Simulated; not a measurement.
**How the functional moves the response of MgO (Fm-3m) (PBEsol, LDA and r²SCAN)**

```xyz
2
Lattice="0.0000 2.1071 2.1071 2.1071 0.0000 2.1071 2.1071 2.1071 0.0000" Properties=species:S:1:pos:R:3 pbc="T T T"
Mg    0.0000    0.0000    0.0000
O     2.1071    2.1071    2.1071
```

This cell (9.36 Å³ an atom) was relaxed by PAW under PBEsol, and each functional gets its own cell relaxed so. Quantity: elastic moduli (Hill averages, relaxed ions; θ_D from sound speeds over directions).

Runs: (1) PBEsol, all-electron LAPW, scalar-relativistic; k mesh 10×10×10, strains of ±0.003, fixed occupations, basis error target 1 meV/atom. (2) LDA, all-electron LAPW, scalar-relativistic; k mesh 10×10×10, strains of ±0.003, fixed occupations, basis error target 0.5 meV/atom. (3) r²SCAN, all-electron LAPW, scalar-relativistic; k mesh 10×10×10, strains of ±0.003, fixed occupations, basis error target 1 meV/atom.

Under PBEsol: B = 158 GPa, G = 125 GPa, C11 = 292 GPa, C44 = 144 GPa, ν = 0.186, θ_D = 919 K.

Question: Which way does LDA move the volume, and by how much?

Answer: a = 4.159 Å, 8.99 Å³ an atom: 3.9 % smaller.

Question: What does LDA give for these quantities?

Answer: 

| quantity | PBEsol | LDA | change |
| --- | --- | --- | --- |
| B | 158 GPa | 173 GPa | +10 % |
| G | 125 GPa | 137 GPa | +9 % |
| C11 | 292 GPa | 328 GPa | +12 % |
| C44 | 144 GPa | 153 GPa | +6 % |
| ν | 0.186 | 0.187 | under 1 % |
| θ_D | 919 K | 956 K | +4 % |

Question: Which way does r²SCAN move the volume, and by how much?

Answer: a = 4.204 Å, 9.29 Å³ an atom: 0.7 % smaller.

Question: What does r²SCAN give for these quantities?

Answer: 

```
quantity   PBEsol   r²SCAN  change
       B  158 GPa  167 GPa    +6 %
       G  125 GPa  135 GPa    +8 %
     C11  292 GPa  310 GPa    +6 %
     C44  144 GPa  157 GPa    +9 %
       ν    0.186    0.181    -3 %
     θ_D    919 K    952 K    +4 %
```

Wall times with 2 atoms in the input: PBEsol elastic-constant run, 92 s; LDA elastic-constant run, 1.7 min; r2SCAN elastic-constant run, 1.8 min. They ran on one thread of Arm Neoverse V1. Launch command: `dft run input.yaml --threads 1 --pin off --max-ram 2560MiB --backend cpu --events-out ev --progress --plain --runs-dir out`. The times give a sense of scale, and aren't a controlled comparison. The hosts were shared with other jobs. The program was a development build.
